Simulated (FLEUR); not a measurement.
# Nb (Im-3m) in FLEUR: further runs, part 2 of 2

FLEUR MaX-R8.1 (later development tree). The steps go on from the part before.

## (5) Equation of state, SCAN, 18.43 Å³/atom

File inp.xml:

```xml
<?xml version="1.0" encoding="UTF-8" standalone="no"?>
<fleurInput fleurInputVersion="0.39">
   <comment>
      Nb                                                                                                  
   </comment>
   <calculationSetup>
      <cutoffs Kmax="4.1" Gmax="12.7" GmaxXC="12.7" numbands="0"/>
      <scfLoop itmax="60" minDistance="0.00001" maxIterBroyd="15" imix="Anderson" alpha="0.05" precondParam="0.0" spinf="2.0" sdNocoIR="T"/>
      <coreElectrons ctail="F" frcor="F" kcrel="0" coretail_lmax="0"/>
      <xcFunctional name="LibXC" relativisticCorrections="F">
         <LibXCName exchange="mgga_x_scan" correlation="mgga_c_scan"/>
         <AuxGGA exchange="117" correlation="130"/>
      </xcFunctional>
      <magnetism jspins="1"/>
      <soc l_soc="F" theta="0.0" phi="0.0" spav="F"/>
      <expertModes spex="0" secvar="F"/>
      <geometryOptimization l_f="F" forcealpha="1.0" forcemix="BFGS" epsdisp="0.00001" epsforce="0.00001"/>
      <ldaU l_linMix="F" mixParam="0.05" spinf="1.0"/>
   </calculationSetup>
   <cell>
      <bzIntegration valenceElectrons="13.0" mode="hist" fermiSmearingEnergy="0.00183747">
         <kPointListSelection listName="default-1"/>
         <!-- k-points included here -->
         <xi:include xmlns:xi="http://www.w3.org/2001/XInclude" href="kpts.xml"> </xi:include>
      </bzIntegration>
      <!-- symmetry operations included here -->
      <xi:include xmlns:xi="http://www.w3.org/2001/XInclude" href="sym.xml"> </xi:include>
      <bulkLattice scale="1.0000000000">
         <bravaisMatrix>
            <row-1>   -3.1444097850281700     3.1444097850281700     3.1444097850281700</row-1>
            <row-2>    3.1444097850281700    -3.1444097850281700     3.1444097850281700</row-2>
            <row-3>    3.1444097850281700     3.1444097850281700    -3.1444097850281700</row-3>
         </bravaisMatrix>
      </bulkLattice>
   </cell>
   <atomSpecies>
      <species name="Niobium (Nb)" element="Nb" atomicNumber="41">
         <mtSphere radius="2.47" gridPoints="833" logIncrement="0.015"/>
         <atomicCutoffs lmax="10" lnonsphr="8"/>
         <electronConfig flipSpins="F">
            <coreConfig>(1s1/2) (2s1/2) (2p1/2) (2p3/2) (3s1/2) (3p1/2) (3p3/2) (3d3/2) (3d5/2)</coreConfig>
            <valenceConfig>(4s1/2) (4p1/2) (4p3/2) (5s1/2) (4d3/2) (4d5/2)</valenceConfig>
            <stateOccupation state="(5s1/2)" spinUp="0.500000" spinDown="0.500000"/>
            <stateOccupation state="(4d3/2)" spinUp="0.800000" spinDown="0.800000"/>
            <stateOccupation state="(4d5/2)" spinUp="1.200000" spinDown="1.200000"/>
         </electronConfig>
         <energyParameters s="5" p="5" d="4" f="4"/>
         <lo type="SCLO" l="0" n="4" eDeriv="0"/>
         <lo type="SCLO" l="1" n="4" eDeriv="0"/>
         <lo type="SCLO" l="1" n="4" eDeriv="1"/>
         <lo type="SCLO" l="2" n="4" eDeriv="2"/>
         <lo type="SCLO" l="3" n="4" eDeriv="2"/>
      </species>
   </atomSpecies>
   <atomGroups>
      <atomGroup species="Niobium (Nb)">
         <relPos label="                   1">.0000000000 .0000000000 .0000000000</relPos>
         <force calculate="T" relaxXYZ="TTT"/>
      </atomGroup>
   </atomGroups>
   <output dos="F" band="F" slice="F">
      <checks vchk="F" cdinf="F"/>
      <bandDOS minEnergy="-.5*Htr" maxEnergy="0.5*Htr" sigma="0.015" storeEVData="T"/>
      <vacuumDOS vacdos="F" integ="F" star="F" nstars="0" locx1="0.0" locy1="0.0" locx2="0.0" locy2="0.0" nstm="0" tworkf="0.0"/>
      <unfoldingBand unfoldBand="F" supercellX="1" supercellY="1" supercellZ="1"/>
      <plotting iplot="0" polar="F">
         <plot TwoD="T" vec1="  1.0  0.0  0.0" vec2="  0.0  1.0  0.0" vec3="  0.0  0.0  1.0" zero="  0.0  0.0  0.0" file="plot"/>
      </plotting>
      <chargeDensitySlicing numkpt="0" minEigenval="0.0" maxEigenval="0.0" nnne="0" pallst="F"/>
      <specialOutput eonly="F"/>
      <moessbauerParams electricFieldGradient="T" isomerShift="T" coreHyperfine="T" valenceHyperfine="T"/>
      <magneticCircularDichroism mcd="F" energyLo="-10.0" energyUp="0.0"/>
   </output>
  <!-- We include the file relax.xml here to enable relaxations (see documentation) -->
  <xi:include xmlns:xi="http://www.w3.org/2001/XInclude" href="relax.xml"> <xi:fallback/> </xi:include>
</fleurInput>
```

The run is started by

```
$ inpgen -f crystal.txt -profile fastHighL
$ # inp.xml edited to the form shown
$ fleur_MPI
```

It took 20 s on 1 thread of Arm Neoverse V1, shared host; peak memory 0.09 GiB.

Results (log left out):

```yaml
Free_energy: -103974.1667 eV
Band_gap_on_the_k_mesh: none (metal or under the smearing width)
Valence_electrons_inside_the_program's_atomic_spheres: Nb 10.89 (radii Nb 2.47 bohr)
```

Caveat: the meta-GGA is that of a development version, with a GGA for the radial functions and cores and without core tails.

## (6) Equation of state, SCAN, 19.17 Å³/atom (volume scaled by 1.04)

Changes to inp.xml since step 5:

```diff
@@ -27,3 +27,3 @@
       <xi:include xmlns:xi="http://www.w3.org/2001/XInclude" href="sym.xml"> </xi:include>
-      <bulkLattice scale="1.0000000000">
+      <bulkLattice scale="1.0131594038">
          <bravaisMatrix>
```

Potentials or basis: all-electron, FLAPW.

The run is started by

```
$ inpgen -f crystal.txt -profile fastHighL
$ # inp.xml edited to the form shown
$ fleur_MPI
```

It took 22 s on 1 thread of Arm Neoverse V1, shared host; peak memory 0.09 GiB.

Results (log left out):

```yaml
Free_energy: -103974.1319 eV
Band_gap_on_the_k_mesh: none (metal or under the smearing width)
Valence_electrons_inside_the_program's_atomic_spheres: Nb 10.83 (radii Nb 2.47 bohr)
```

Caveat: the meta-GGA is that of a development version, with a GGA for the radial functions and cores and without core tails.

## (7) Equation of state, SCAN, 19.53 Å³/atom (volume scaled by 1.06)

Changes to inp.xml since step 6:

```diff
@@ -27,3 +27,3 @@
       <xi:include xmlns:xi="http://www.w3.org/2001/XInclude" href="sym.xml"> </xi:include>
-      <bulkLattice scale="1.0131594038">
+      <bulkLattice scale="1.0196128224">
          <bravaisMatrix>
```

The run is started by

```
$ inpgen -f crystal.txt -profile fastHighL
$ # inp.xml edited to the form shown
$ fleur_MPI
```

Wall time 22 s (1 thread of Arm Neoverse V1, shared host); peak memory 0.09 GiB.

Results (log left out):

```yaml
Free_energy: -103974.1047 eV
Band_gap_on_the_k_mesh: none (metal or under the smearing width)
Valence_electrons_inside_the_program's_atomic_spheres: Nb 10.80 (radii Nb 2.47 bohr)
```

Caveat: the meta-GGA is that of a development version, with a GGA for the radial functions and cores and without core tails.

## (8) Equation of state, SCAN

Potentials or basis: all-electron, FLAPW.

No new run: the results of the series are fitted here.

What came out:

```yaml
Equilibrium_volume: 17.95 Å³/atom
Bulk_modulus: 179 GPa
```

Energy against volume, from the lowest point:
```csv
volume (Å³/atom),energy (meV/atom)
17.322,10.84
17.691,0.00
18.428,4.49
19.165,39.31
19.534,66.49
```

Caveat: the meta-GGA is that of a development version, with a GGA for the radial functions and cores and without core tails.

## (9) How close it comes

Step 8. Measured bulk modulus of Nb: 169 GPa (quoted in “Pressure effects on the electronic structure and superconductivity of (TaNb)0.67(HfZrTi)0.33 high entropy alloy”, 2019, arxiv:1910.08312). This calculation gives 179 GPa (+5.8 %). The fit is for a static lattice scaled at fixed shape and fixed fractional positions.
